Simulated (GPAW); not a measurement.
# AlP (F-43m) in GPAW: reference runs

How does AlP come out in PBE? The cell is run as given and disturbed.

Everything below comes from runs of GPAW 26.7.0. Logs are shortened: lines on timing, memory, paths and dates and some standing lists are left out, and cuts for length are marked. The log counts tension as positive stress, the text compression.

**What was measured.**

A printed reference work, data compilation reports, for a bulk crystal of AlP at 4.2 K: band gap 2.505 eV (indirect).

How close the calculation comes is told below.

## 1. The crystal as given

The structure is cubic, space group F-43m (No. 216). The conventional cell has a = 5.451 Å, b = 5.451 Å, c = 5.451 Å, α = 90.00°, β = 90.00°, γ = 90.00°. P (site symmetry -43m) is surrounded by 4 Al at 2.36 Å. Around Al (site symmetry -43m) lie 4 P at 2.36 Å.

## 2. Single point, PBE

Contents of run.py:

```python
from ase import Atoms
from ase.dft.bandgap import bandgap
from ase.io import write
from ase.units import Bohr, GPa
from gpaw import GPAW, PW
from gpaw.elf import elf_from_dft_calculation

atoms = Atoms(['P', 'Al'],
              cell=[[0.0, 2.7255, 2.7255],
                    [2.7255, 0.0, 2.7255],
                    [2.7255, 2.7255, 0.0]],
              scaled_positions=[[0.75, 0.75, 0.75],
                                [0.0, 0.0, 0.0]],
              pbc=True)

calc = GPAW(mode=PW(600),
            xc='PBE',
            kpts={'size': (8, 8, 8), 'gamma': True},
            occupations={'name': 'fermi-dirac', 'width': 0.05},
            nbands=11,
            convergence={'density': 1e-05, 'energy': 1e-05},
            maxiter=150,
            txt='gpaw.txt')
atoms.calc = calc
energy = atoms.get_potential_energy()
forces = atoms.get_forces()
stress = atoms.get_stress()
calc.write('gs.gpw')
write('result.traj', atoms)
print(f'Energy: {energy:.6f} eV')
print('Forces (eV/A):')
print(forces.round(4))
print('Stress (GPa):', (stress / GPa).round(3))
print('Fermi level:', round(calc.get_fermi_level(), 4), 'eV')
print(f'Gap: {bandgap(calc)[0]:.4f} eV, direct: {bandgap(calc, direct=True)[0]:.4f} eV')

# fields on the real-space grid
write('density.cube', atoms, data=calc.get_pseudo_density() * Bohr**3)
write('potential.cube', atoms, data=calc.get_electrostatic_potential())
write('elf.cube', atoms, data=elf_from_dft_calculation(calc).data)
```

Potentials or basis: GPAW PAW data sets (gpaw-data 1.2.1), pw.

On the command line:

```console
> OMP_NUM_THREADS=1 python run.py
```

gpaw.txt:

```text
__  _  _
 | _ |_)|_||  |
 |__||  | ||/\| - 26.7.0

Input parameters:
  mode=PW(ecut=600.0),
  convergence={'density': 1e-05, 'energy': 1e-05},
  kpts=MonkhorstPack(size=(8, 8, 8), gamma=True),
  maxiter=150,
  nbands=11,
  occupations=Occupations(name='fermi-dirac', width=0.05),
  xc=XC(name='PBE')

Diagonalizing LCAO Hamiltonian
Converting LCAO to pw mode

                    P

       Al

Atoms  # Å, Bohr magnetons
|   | symbol |        x |        y |        z |    initial magnetic moments |
|---|--------|----------|----------|----------|-----------------------------|
| 0 |      P | 4.088250 | 4.088250 | 4.088250 | ( 0.0000,  0.0000,  0.0000) |
| 1 |     Al | 0.000000 | 0.000000 | 0.000000 | ( 0.0000,  0.0000,  0.0000) |

Unit cell  # Å
| periodic |        x |        y |        z |  lengths |    angles |
|----------|----------|----------|----------|----------|-----------|
|      yes | 0.000000 | 2.725500 | 2.725500 | 3.854439 | 60.000000 |
|      yes | 2.725500 | 0.000000 | 2.725500 | 3.854439 | 60.000000 |
|      yes | 2.725500 | 2.725500 | 0.000000 | 3.854439 | 60.000000 |

Number of symmetries: 24
Symmetry operations  # r_c * U_cc + t_c -> r_c
|    | kind |            matrix            |
|----|------|------------------------------|
|  0 |  E   |  1, 0, 0,  0, 1, 0,  0, 0, 1 |
|  1 |  σ   |  1, 0, 0,  0, 0, 1,  0, 1, 0 |
|  2 |  σ   |  1, 0,-1,  0, 1,-1,  0, 0,-1 |
|  3 |  C3  |  1, 0,-1,  0, 0,-1,  0, 1,-1 |
|  4 |  C3  |  1,-1, 0,  0,-1, 1,  0,-1, 0 |
|  5 |  σ   |  1,-1, 0,  0,-1, 0,  0,-1, 1 |
|  6 |  σ   |  0, 1, 0,  1, 0, 0,  0, 0, 1 |
|  7 |  C3  |  0, 1, 0,  0, 0, 1,  1, 0, 0 |
|  8 |  C2  |  0, 1,-1,  1, 0,-1,  0, 0,-1 |
|  9 |  S4  |  0, 1,-1,  0, 0,-1,  1, 0,-1 |
| 10 |  C3  |  0, 0, 1,  1, 0, 0,  0, 1, 0 |
| 11 |  σ   |  0, 0, 1,  0, 1, 0,  1, 0, 0 |
| 12 |  S4  |  0, 0,-1,  1, 0,-1,  0, 1,-1 |
| 13 |  C3  |  0, 0,-1,  0, 1,-1,  1, 0,-1 |
| 14 |  S4  |  0,-1, 1,  1,-1, 0,  0,-1, 0 |
| 15 |  C2  |  0,-1, 1,  0,-1, 0,  1,-1, 0 |
| 16 |  C3  |  0,-1, 0,  1,-1, 0,  0,-1, 1 |
| 17 |  S4  |  0,-1, 0,  0,-1, 1,  1,-1, 0 |
| 18 |  S4  | -1, 1, 0, -1, 0, 1, -1, 0, 0 |
| 19 |  C3  | -1, 1, 0, -1, 0, 0, -1, 0, 1 |
| 20 |  C3  | -1, 0, 1, -1, 1, 0, -1, 0, 0 |
| 21 |  S4  | -1, 0, 1, -1, 0, 0, -1, 1, 0 |
| 22 |  σ   | -1, 0, 0, -1, 1, 0, -1, 0, 1 |
| 23 |  C2  | -1, 0, 0, -1, 0, 1, -1, 1, 0 |

BZ-sampling:
  Number of BZ points: 512
  Number of IBZ points: 29

  Monkhorst-Pack size: [8, 8, 8]
  Monkhorst-Pack shift: [0.0625, 0.0625, 0.0625]

K-points  # in reciprocal-cell coordinates
|     |                                coordinates |     weight |
|-----|--------------------------------------------|------------|
|   0 | (  0.00000000,   0.00000000,   0.00000000) | 0.00195312 |
|   1 | (  0.12500000,   0.12500000,   0.00000000) | 0.01171875 |
|   2 | (  0.12500000,   0.12500000,   0.12500000) | 0.01562500 |
|   3 | (  0.25000000,   0.12500000,   0.12500000) | 0.02343750 |
|   4 | (  0.25000000,   0.25000000,   0.00000000) | 0.01171875 |
|   5 | (  0.25000000,   0.25000000,   0.12500000) | 0.04687500 |
|   6 | (  0.25000000,   0.25000000,   0.25000000) | 0.01562500 |
|   7 | (  0.37500000,   0.25000000,  -0.37500000) | 0.04687500 |
|   8 | (  0.37500000,   0.25000000,   0.12500000) | 0.04687500 |
|   9 | (  0.37500000,   0.25000000,   0.25000000) | 0.04687500 |
| ... |                                            |            |
|  28 | (  0.50000000,   0.50000000,   0.50000000) | 0.00781250 |

Plane wave coefficients: 1365
Cutoff: 600.0 eV

Spin-components: 1 (collinear spins)
Bands:           11
Projectors:      10
Spin-degeneracy: 2
Datatype:        complex128

Density:
  Valence electrons: 8.0
  Components: 1
  Grid points: [24 24 24]
  Charge: 0.0  # |e|

Potential:
  Grid points: [24 24 24]

species:
  P:
    name:    Phosphorus
    Z:       15.0
    valence: 5
    core:    10
    charge:  0.0  # [|e|]
    compensation charges:
      type: gauss
      rc: 0.30  # [Å]
      lmax: 2
    cutoffs:
      filter: 1.69  # [Å]
      core: 1.81  # [Å]
    projectors
    | kind |    occ | energy [eV] | rcut [Å] |
    |------|--------|-------------|----------|
    |   3s |  2.000 |     -13.968 |    0.953 |
    |   3p |  3.000 |      -5.506 |    0.953 |
    |    s |        |      13.244 |    0.953 |
    |    p |        |      21.705 |    0.953 |
    |    d |        |       0.000 |    0.953 |

    Using partial waves for P as LCAO basis

  Al:
    name:    Aluminium
    Z:       13.0
    valence: 3
    core:    10
    charge:  0.0  # [|e|]
    compensation charges:
      type: gauss
      rc: 0.34  # [Å]
      lmax: 2
    cutoffs:
      filter: 1.91  # [Å]
      core: 2.36  # [Å]
    projectors
    | kind |    occ | energy [eV] | rcut [Å] |
    |------|--------|-------------|----------|
    |   3s |  2.000 |      -7.753 |    1.085 |
    |   3p |  1.000 |      -2.712 |    1.085 |
    |    s |        |      19.459 |    1.085 |
    |    p |        |      24.499 |    1.085 |
    |    d |        |       0.000 |    1.085 |

    Using partial waves for Al as LCAO basis

Reference energy: -15906.336924  # eV

eigensolver:
  PPCG
  Converge bands: occupied
  niter=2

density mixing:
  MSR1-Mixer
  Pratt-step length: 0.05
  Maximum mixing coefficient: 0.75
  Old densities: 10
  SVD Regularization: 0.005
  Good broyden scale: 1.0
  Trust region scale: 1.0
  Backstep threshold: 4.0
  History deletion threshold: 6.0
  Fourier metric: weight=20.0, sigma=0.015

occupation numbers:
  Fermi-Dirac:
    width: 0.0500  # eV

poisson solver:
  ecut: 4800.0  # eV

xc functional:
  name: PBE with 2 nearest neighbor stencil

convergence criteria:
- Maximum integral of absolute [dens]ity change: 1e-05 electrons / valence electron
- Maximum [total energy] change in last 3 cyles: 1e-05 eV / valence electron
- Maximum integral of absolute [eigenst]ate change: 4e-08 eV^2 / valence electron
maximum number of iterations: 150

SCF iterations
|iter     | |      energy | eigst |  dens |
|---------|-|-------------|-------|-------|
|iter:   1| |  -10.567663 | -0.22 |       |
|iter:   2| |  -10.521377 | -2.33 | -0.78 |
|iter:   3| |  -10.323582 | -1.76 | -0.81 |
|iter:   4| |  -10.325423 | -3.28 | -1.48 |
|iter:   5| |  -10.325779 | -4.36 | -2.04 |
|iter:   6| |  -10.325816 | -5.84 | -2.76 |
|iter:   7| |  -10.325817c| -7.44c| -3.69 |
|iter:   8| |  -10.325817c| -8.63c| -4.20 |
|iter:   9| |  -10.325817c| -9.10c| -5.18c|

Converged in 9 steps
Energy contributions relative to reference atoms: (reference = -15906.336924)

Energy contributions:
  Kinetic:          15.286534
  Coulomb:         -13.372192
  Zero:             -0.021568
  External:          0.000000
  Xc:              -12.218591
  Entropy:          -0.000000
  Spinorbit:         0.000000
  ----------------------------
  Free energy:     -10.325817
  Extrapolated:    -10.325817

dipole moment: (-6.415579, -6.415579, -6.415579)  # |e|*Ang

Fermi level: 5.090
Eigenvalues  # (at kpt = [0.000, 0.000, 0.000])
| band index |      eig [eV] | occ [0-2] |
|------------|---------------|-----------|
|          0 |        -7.239 |     2.000 |
|          1 |         4.297 |     2.000 |
|          2 |         4.297 |     2.000 |
|          3 |         4.297 |     2.000 |
|          4 |         7.640 |     0.000 |
|          5 |         8.861 |     0.000 |
|          6 |         8.861 |     0.000 |
|          7 |         8.861 |     0.000 |
|          8 |        13.108 |     0.000 |
|          9 |        13.108 |     0.000 |
|         10 |        14.649 |     0.000 |

Gap: 1.567 eV
Transition (v -> c):
  (s=0, k=0, n=3, [0.00, 0.00, 0.00]) -> (s=0, k=24, n=4, [0.50, 0.50, 0.00])
Direct/indirect transitions are different
Direct gap: 3.343 eV
Transition at: (s=0, k=0, n=3, [0.00, 0.00, 0.00])

Forces  # eV/Ang
|        x |        y |        z |
|----------|----------|----------|
|  0.00000 |  0.00000 |  0.00000 |  # P    0
| -0.00000 | -0.00000 | -0.00000 |  # Al   1

Stress tensor  # eV/Ang^3
|         x |         y |         z |
|-----------|-----------|-----------|
| -0.018431 | -0.000000 |  0.000000 |
| -0.000000 | -0.018431 |  0.000000 |
|  0.000000 |  0.000000 | -0.018431 |

# Writing to gs.gpw (mode='')
```

stdout:

```text
Energy: -10.325817 eV
Forces (eV/A):
[[ 0.  0.  0.]
 [-0. -0. -0.]]
Stress (GPa): [-2.953 -2.953 -2.953  0.     0.    -0.   ]
Fermi level: 5.0901 eV
Gap: 1.5670 eV, direct: 3.3432 eV
```

Wall time 11 s (1 thread of Arm Neoverse V1, shared host); peak memory 0.15 GiB.

What came out:

| Property | Result |
| --- | --- |
| Free energy | -10.3258 eV |
| Pressure | 3.0 GPa |
| Band gap on the k mesh | 1.57 eV, indirect (least direct gap 3.34 eV) |

## 3. Single point, PBE (atoms moved at random, drawn with an rms of 0.05 Å)

Contents of run.py:

```python
from ase.dft.bandgap import bandgap
from ase.io import read, write
from ase.units import GPa
from gpaw import GPAW, PW

atoms = read('AlP.xyz')

calc = GPAW(mode=PW(600),
            xc='PBE',
            kpts={'size': (8, 8, 8), 'gamma': True},
            occupations={'name': 'fermi-dirac', 'width': 0.05},
            nbands=11,
            convergence={'density': 1e-05, 'energy': 1e-05},
            maxiter=150,
            txt='gpaw.txt')
atoms.calc = calc
energy = atoms.get_potential_energy()
forces = atoms.get_forces()
stress = atoms.get_stress()
calc.write('gs.gpw')
write('result.traj', atoms)
print(f'Energy: {energy:.6f} eV')
print('Forces (eV/A):')
print(forces.round(4))
print('Stress (GPa):', (stress / GPa).round(3))
print('Fermi level:', round(calc.get_fermi_level(), 4), 'eV')
print(f'Gap: {bandgap(calc)[0]:.4f} eV, direct: {bandgap(calc, direct=True)[0]:.4f} eV')
```

Contents of AlP.xyz:

```xyz
2
Lattice="0.0000000000 2.7255000000 2.7255000000 2.7255000000 0.0000000000 2.7255000000 2.7255000000 2.7255000000 0.0000000000" Properties=species:S:1:pos:R:3 pbc="T T T"
P      4.0324944465      4.0840827105      4.1323267860
Al    -0.0279963360      0.0064567095     -0.0133086165
```

Potentials or basis: GPAW PAW data sets (gpaw-data 1.2.1), pw.

On the command line:

```console
> OMP_NUM_THREADS=1 python run.py
```

It took 83 s on 1 thread of Arm Neoverse V1, shared host; peak memory 0.28 GiB.

Results (log left out):

```
Free energy            : -10.3033 eV
Pressure               : 3.1 GPa
Largest force          : 0.706 eV/Å
Band gap on the k mesh : 1.39 eV, indirect (least direct gap 3.18 eV)
```

Forces in eV/Å, atoms in the order of the input:
```
P    0.313  0.164 -0.611
Al  -0.313 -0.164  0.611
```

Stress tensor (GPa, compression positive):
```
 3.14  2.09 -0.52
 2.09  3.18 -1.06
-0.52 -1.06  3.00
```

Levels at points of the mesh, in eV from the valence-band top:
```csv
k point,band 1,band 2,band 3,band 4,band 5,band 6,band 7
"(0.00, 0.00, 0.00)",-11.70,-0.36,-0.14,0.00,3.18,4.35,4.39
"(0.00, 0.00, 0.50)",-9.97,-5.85,-0.95,-0.81,2.71,4.64,4.81
"(0.00, 0.50, 0.00)",-10.03,-5.66,-1.09,-0.81,2.65,4.47,4.78
"(0.00, 0.50, 0.50)",-9.34,-5.49,-2.31,-2.23,1.40,2.30,10.95
"(0.50, 0.00, 0.00)",-10.04,-5.61,-1.08,-0.86,2.64,4.47,4.72
"(0.50, 0.00, 0.50)",-9.34,-5.49,-2.28,-2.26,1.40,2.30,10.95
"(0.50, 0.50, 0.00)",-9.34,-5.48,-2.36,-2.19,1.39,2.32,10.93
"(0.50, 0.50, 0.50)",-10.00,-5.74,-1.05,-0.78,2.67,4.50,4.83
```

A k mesh can miss the band edges.

## 4. Equation of state, PBE

Contents of run.py:

```python
from ase.eos import EquationOfState
from ase.io import Trajectory, read
from ase.units import GPa
from gpaw import GPAW, PW

atoms = read('AlP.xyz')

traj = Trajectory('eos.traj', 'w')
volumes, energies = [], []
for x in [0.94, 0.96, 0.98, 1.0, 1.02, 1.04, 1.06]:
    a = atoms.copy()
    a.set_cell(atoms.cell * x**(1 / 3), scale_atoms=True)
    calc = GPAW(mode=PW(600),
                xc='PBE',
                kpts={'size': (8, 8, 8), 'gamma': True},
                occupations={'name': 'fermi-dirac', 'width': 0.05},
                nbands=11,
                convergence={'density': 1e-05, 'energy': 1e-05},
                maxiter=150,
                txt=f'eos-{x:.2f}.txt')
    a.calc = calc
    energies.append(a.get_potential_energy(force_consistent=True))
    volumes.append(a.get_volume())
    p = -a.get_stress()[:3].mean() / GPa
    calc.write(f'eos-{x:.2f}.gpw')
    traj.write(a)
    print(f'{x:.2f} {volumes[-1]:10.4f} A^3 {energies[-1]:14.6f} eV {p:9.3f} GPa', flush=True)

v0, e0, B = EquationOfState(volumes, energies, eos='birchmurnaghan').fit()
print(f'V0 = {v0:.4f} A^3, E0 = {e0:.6f} eV, B0 = {B / GPa:.2f} GPa')
```

Contents of AlP.xyz:

```xyz
2
Lattice="0.0000000000 2.7255000000 2.7255000000 2.7255000000 0.0000000000 2.7255000000 2.7255000000 2.7255000000 0.0000000000" Properties=species:S:1:pos:R:3 pbc="T T T"
P      4.0882500000      4.0882500000      4.0882500000
Al     0.0000000000      0.0000000000      0.0000000000
```

Potentials or basis: GPAW PAW data sets (gpaw-data 1.2.1), pw.

On the command line:

```console
> OMP_NUM_THREADS=1 python run.py
```

The program printed:

```text
__  _  _
 | _ |_)|_||  |
 |__||  | ||/\| - 26.7.0

Input parameters:
  mode=PW(ecut=600.0),
  convergence={'density': 1e-05, 'energy': 1e-05},
  kpts=MonkhorstPack(size=(8, 8, 8), gamma=True),
  maxiter=150,
  nbands=11,
  occupations=Occupations(name='fermi-dirac', width=0.05),
  xc=XC(name='PBE')

Diagonalizing LCAO Hamiltonian
Converting LCAO to pw mode

                    P

       Al

Atoms  # Å, Bohr magnetons
|   | symbol |        x |        y |        z |    initial magnetic moments |
|---|--------|----------|----------|----------|-----------------------------|
| 0 |      P | 4.004793 | 4.004793 | 4.004793 | ( 0.0000,  0.0000,  0.0000) |
| 1 |     Al | 0.000000 | 0.000000 | 0.000000 | ( 0.0000,  0.0000,  0.0000) |

Unit cell  # Å
| periodic |        x |        y |        z |  lengths |    angles |
|----------|----------|----------|----------|----------|-----------|
|      yes | 0.000000 | 2.669862 | 2.669862 | 3.775755 | 60.000000 |
|      yes | 2.669862 | 0.000000 | 2.669862 | 3.775755 | 60.000000 |
|      yes | 2.669862 | 2.669862 | 0.000000 | 3.775755 | 60.000000 |

Number of symmetries: 24
Symmetry operations  # r_c * U_cc + t_c -> r_c
|    | kind |            matrix            |
|----|------|------------------------------|
|  0 |  E   |  1, 0, 0,  0, 1, 0,  0, 0, 1 |
|  1 |  σ   |  1, 0, 0,  0, 0, 1,  0, 1, 0 |
|  2 |  σ   |  1, 0,-1,  0, 1,-1,  0, 0,-1 |
|  3 |  C3  |  1, 0,-1,  0, 0,-1,  0, 1,-1 |
|  4 |  C3  |  1,-1, 0,  0,-1, 1,  0,-1, 0 |
|  5 |  σ   |  1,-1, 0,  0,-1, 0,  0,-1, 1 |
|  6 |  σ   |  0, 1, 0,  1, 0, 0,  0, 0, 1 |
|  7 |  C3  |  0, 1, 0,  0, 0, 1,  1, 0, 0 |
[... 138 lines left out ...]
- Maximum [total energy] change in last 3 cyles: 1e-05 eV / valence electron
- Maximum integral of absolute [eigenst]ate change: 4e-08 eV^2 / valence electron
maximum number of iterations: 150

SCF iterations
|iter     | |      energy | eigst |  dens |
|---------|-|-------------|-------|-------|
|iter:   1| |  -10.490680 | -0.20 |       |
|iter:   2| |  -10.442372 | -2.35 | -0.77 |
|iter:   3| |  -10.230425 | -1.72 | -0.81 |
|iter:   4| |  -10.232567 | -3.20 | -1.48 |
|iter:   5| |  -10.233029 | -4.35 | -2.03 |
|iter:   6| |  -10.233058 | -5.90 | -2.76 |
|iter:   7| |  -10.233059c| -7.57c| -3.72 |
|iter:   8| |  -10.233059c| -8.64c| -4.18 |
|iter:   9| |  -10.233059c| -9.31c| -5.30c|

Converged in 9 steps
Energy contributions relative to reference atoms: (reference = -15906.336924)

Energy contributions:
  Kinetic:          21.399218
  Coulomb:         -18.242108
  Zero:             -0.026013
  External:          0.000000
  Xc:              -13.364156
  Entropy:          -0.000000
  Spinorbit:         0.000000
  ----------------------------
  Free energy:     -10.233059
  Extrapolated:    -10.233059

dipole moment: (-6.157037, -6.157037, -6.157037)  # |e|*Ang

Fermi level: 5.590
Eigenvalues  # (at kpt = [0.000, 0.000, 0.000])
| band index |      eig [eV] | occ [0-2] |
|------------|---------------|-----------|
|          0 |        -7.044 |     2.000 |
|          1 |         4.862 |     2.000 |
|          2 |         4.862 |     2.000 |
|          3 |         4.862 |     2.000 |
|          4 |         8.743 |     0.000 |
|          5 |         9.511 |     0.000 |
|          6 |         9.511 |     0.000 |
|          7 |         9.511 |     0.000 |
|          8 |        13.739 |     0.000 |
|          9 |        13.739 |     0.000 |
|         10 |        15.667 |     0.000 |

Gap: 1.435 eV
Transition (v -> c):
  (s=0, k=0, n=3, [0.00, 0.00, 0.00]) -> (s=0, k=24, n=4, [0.50, 0.50, 0.00])
Direct/indirect transitions are different
Direct gap: 3.681 eV
Transition at: (s=0, k=24, n=3, [0.50, 0.50, 0.00])

Stress tensor  # eV/Ang^3
|         x |         y |         z |
|-----------|-----------|-----------|
| -0.059811 | -0.000000 | -0.000000 |
| -0.000000 | -0.059811 | -0.000000 |
| -0.000000 | -0.000000 | -0.059811 |

# Writing to eos-0.94.gpw (mode='')
```

It took 71 s on 1 thread of Arm Neoverse V1, shared host; peak memory 0.19 GiB.

Results:

- Equilibrium volume: 20.94 Å³/atom
- Bulk modulus: 83 GPa
- Pressure derivative of the bulk modulus: 4.1

Energy against volume, from the lowest point:
| volume (Å³/atom) | energy (meV/atom) |
| --- | --- |
| 19.031 | 52.41 |
| 19.436 | 31.27 |
| 19.841 | 16.00 |
| 20.246 | 6.03 |
| 20.651 | 0.84 |
| 21.056 | 0.00 |
| 21.461 | 3.08 |

## 5. Summary

```tsv
task	cell	gap on the mesh (eV)	pressure (GPa)
single point	as given	1.57	3.0
single point	atoms moved at random, drawn with an rms of 0.05 Å	1.39	3.1
equation of state	as given	-	-
```

Alike in all rows: level PBE; potentials or basis GPAW PAW data sets (gpaw-data 1.2.1), pw; no spin polarisation; k mesh 8 × 8 × 8; cutoff (eV) 600; smearing fermi-dirac 0.05 eV.

Absolute energies hang on the potentials; compare differences alone.

## 6. Against experiment

Step 2. Against the measured gap of AlP, 2.505 eV (indirect; 4.2 K; a printed reference work, data compilation), the calculated 1.57 eV is off by -0.94 eV. The value is that of PBE on a finite k mesh, which can miss the band edges, without temperature or zero-point motion. Semilocal functionals fall short of measured gaps as a rule.
